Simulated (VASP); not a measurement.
Wanted: the native input for a VASP 6.6.1 run.

- Task: relaxation of the atoms
- Functional: PBEsol
- Potentials or basis: VASP PAW PBE potentials, release 64 (Se_GW, Be_GW)
- Cutoff: 550 eV
- k mesh: 7 × 7 × 7
- Occupations: tetrahedron
- Spin: spin-orbit coupling, no magnetisation
- Atoms held fixed (from 0): [0]
- Further INCAR settings: ALGO = Normal; EDIFF = 1e-08; IBRION = 2; EDIFFG = -0.02; NSW = 40

The structure of BeSe lies in POSCAR:

```
BeSe
1.0
    0.0000000000      2.4292498675      2.4292498675
    2.4292498675      0.0000000000      2.4292498675
    2.4292498675      2.4292498675      0.0000000000
Se Be
1 1
Selective dynamics
Direct
    0.7500000000      0.7500000000      0.7500000000  F F F
    0.0000000000      0.0000000000      0.0000000000  T T T
```

The cell isn't the ideal one: volume scaled by 0.88.

These files were run (other wordings do the same):

INCAR

```
SYSTEM = BeSe
ALGO = Normal
EDIFF = 1E-8
EDIFFG = -0.02
ENCUT = 550
GGA = PS
GGA_COMPAT = .FALSE.
IBRION = 2
ISIF = 2
ISMEAR = -5
LASPH = .TRUE.
LCHARG = .FALSE.
LMAXMIX = 6
LORBIT = 11
LREAL = .FALSE.
LSORBIT = .TRUE.
LWAVE = .FALSE.
MAGMOM = 0 0 0 0 0 0
NELM = 100
NSW = 40
PREC = Accurate
SIGMA = 0.05
```

KPOINTS

```
k-points
0
G
  7 7 7
  0 0 0
```

Potentials or basis: VASP PAW PBE potentials, release 64 (Se_GW, Be_GW).

Command:

```bash
$ cat potpaw_PBE.64/Se_GW/POTCAR potpaw_PBE.64/Be_GW/POTCAR > POTCAR
$ mpirun -np 1 vasp_ncl > vasp.out
```

It gave:

```
Pressure after relaxing                               : 18.2 GPa
Valence electrons inside the program's atomic spheres : Se 4.03; Be 1.21
```

Caveat: the relaxation stopped at its first step, so nothing moved; the PAW data sets were made with another functional, which shifts forces and pressure a little.

Wall time 28 s on 1 thread of AMD EPYC 9R45 (Zen 5), on a shared host, peak memory 0.22 GiB.
